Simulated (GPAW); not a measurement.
# NbRu: single point with PBE

The system is NbRu.

```
CELL_PARAMETERS angstrom
3.18400 0.00000 0.00000
0.00000 3.18400 0.00000
0.00000 0.00000 3.18400
ATOMIC_POSITIONS crystal
Ru 0.50359 0.50824 0.50945
Nb 0.00849 0.99990 0.00095
```

The cell isn't the ideal one: atoms moved at random, drawn with an rms of 0.05 Å.

```
Program             : GPAW 26.7.0
Task                : single point
Functional          : PBE
Potentials or basis : GPAW PAW data sets (gpaw-data 1.2.1)
Cutoff              : 600 eV
Basis               : pw
k mesh              : 8 × 8 × 8
Occupations         : fermi-dirac, width 0.05 eV
Spin                : no spin polarisation
```

The pressure is -2.7 GPa, the largest force is 0.082 eV/Å and the band gap on the k mesh is none (metal or under the smearing width).

Forces on the atoms (eV/Å):
```
Ru   0.031 -0.053 -0.054
Nb  -0.031  0.053  0.054
```

Levels at points of the mesh, in eV from the Fermi level:
```csv
k point,band 10,band 11,band 12,band 13,band 14,band 15,band 16,band 17,band 18,band 19
"(0.00, 0.00, 0.00)",-5.59,-5.59,-2.24,-2.23,-2.23,0.80,0.81,3.33,3.33,3.35
"(0.00, 0.00, 0.50)",-4.04,-3.69,-2.38,-2.16,-2.06,-1.28,-0.23,-0.22,0.99,1.69
"(0.00, 0.50, 0.00)",-4.04,-3.69,-2.39,-2.16,-2.06,-1.28,-0.23,-0.22,0.99,1.69
"(0.00, 0.50, 0.50)",-5.44,-3.86,-3.86,-0.26,0.08,1.02,1.05,1.36,3.16,3.70
"(0.50, 0.00, 0.00)",-4.04,-3.68,-2.42,-2.16,-2.03,-1.28,-0.23,-0.22,0.99,1.69
"(0.50, 0.00, 0.50)",-5.44,-3.86,-3.85,-0.26,0.08,1.03,1.05,1.34,3.16,3.70
"(0.50, 0.50, 0.00)",-5.44,-3.86,-3.85,-0.26,0.08,1.03,1.05,1.34,3.16,3.70
"(0.50, 0.50, 0.50)",-3.39,-3.39,-2.83,-2.82,-2.82,-0.19,-0.19,3.30,3.30,7.07
```

It took 2.4 min on 1 thread of Arm Neoverse V1, on a shared host, peak memory 0.32 GiB.
